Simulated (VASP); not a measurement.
The system is TaF3.

```
CELL_PARAMETERS angstrom
3.90120 0.00000 0.00000
0.00000 3.90120 0.00000
0.00000 0.00000 3.90120
ATOMIC_POSITIONS crystal
Ta 0.00000 0.00000 0.00000
F 0.00000 0.00000 0.50000
F 0.00000 0.50000 0.00000
F 0.50000 0.00000 0.00000
```

```yaml
Program: VASP 6.6.1
Task: relaxation of cell and atoms
Functional: RPBE
Potentials_or_basis: VASP PAW PBE potentials, release 64 (Ta_pv, F)
Cutoff: 600 eV
k_mesh: 5 × 5 × 5
Occupations: fermi-dirac, width 0.05 eV
Spin: no spin polarisation
```

At the start: pressure 29.5 GPa; volume 14.84 Å³/atom.

Problem. How do energy, volume and symmetry change on relaxing?

Solution. Over 4 steps the energy falls by 242.9 meV/atom and the volume is 18.01 Å³/atom (+21.3 %); space group Pm-3m (No. 221, to 0.05 Å).

The path:
```csv
step,energy change (eV),largest force (eV/Å),pressure (GPa),volume (Å³)
1,0.0000,0.0000,29.46,59.37
2,-0.3584,0.0000,-12.18,86.05
3,-0.9713,0.0000,-0.33,72.30
4,-0.9716,0.0000,0.03,72.02
```

Final structure:
```cif
data_structure
_symmetry_space_group_name_H-M 'P 1'
_symmetry_Int_Tables_number 1
_cell_length_a 4.1606
_cell_length_b 4.1606
_cell_length_c 4.1606
_cell_angle_alpha 90.000
_cell_angle_beta 90.000
_cell_angle_gamma 90.000
_cell_volume 72.02
loop_
_atom_site_label
_atom_site_type_symbol
_atom_site_fract_x
_atom_site_fract_y
_atom_site_fract_z
_atom_site_occupancy
Ta1 Ta 0.00000 0.00000 0.00000 1
F1 F 0.00000 0.00000 0.50000 1
F2 F 0.00000 0.50000 0.00000 1
F3 F 0.50000 0.00000 0.00000 1
```

Caveat: the volume moved by over 15 % at a fixed basis, so the end points are rough; the PAW data sets were made with another functional, which shifts forces and pressure a little.

The RPBE cell relaxation behind this (4 atoms in its input) took 24 s of wall time on one MPI rank of AMD EPYC 9R45 (Zen 5). The command was `mpirun -np 1 vasp_std > vasp.out`. The host was shared with other jobs.
